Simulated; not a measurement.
**NbB2: equation of state with PBE**

NbB2:

```
Nb B
1.0
     3.08600    0.00000    0.00000
    -1.54300    2.67255    0.00000
     0.00000    0.00000    3.30600
Nb B
1 2
Direct
  0.00000 0.00000 0.00000
  0.66667 0.33333 0.50000
  0.33333 0.66667 0.50000
```

- Program: an electronic-structure code
- Task: equation of state
- Functional: PBE
- Potentials or basis: all-electron LAPW, scalar-relativistic
- Basis error allowed: 0.001 eV/atom
- k mesh: 10 × 10 × 8
- Occupations: fermi-dirac, width 0.05 eV
- Spin: no spin polarisation

```json
{
 "Equilibrium volume": "9.28 Å³/atom",
 "Bulk modulus at fixed shape and positions": "288 GPa",
 "Pressure derivative of the bulk modulus": "4.0"
}
```

Energy against volume, from the lowest point:
| volume (Å³/atom) | energy (meV/atom) |
| --- | --- |
| 8.543 | 60.78 |
| 8.725 | 33.39 |
| 8.907 | 14.66 |
| 9.089 | 3.78 |
| 9.271 | 0.00 |
| 9.452 | 2.67 |
| 9.634 | 11.19 |

All runs of the series together: 50 s on 2 threads of Arm Neoverse V1 (shared host).

Caveat: the cell was scaled at fixed shape and fractional positions, which overstates the stiffness of a crystal with free parameters, most of all of layers and chains.
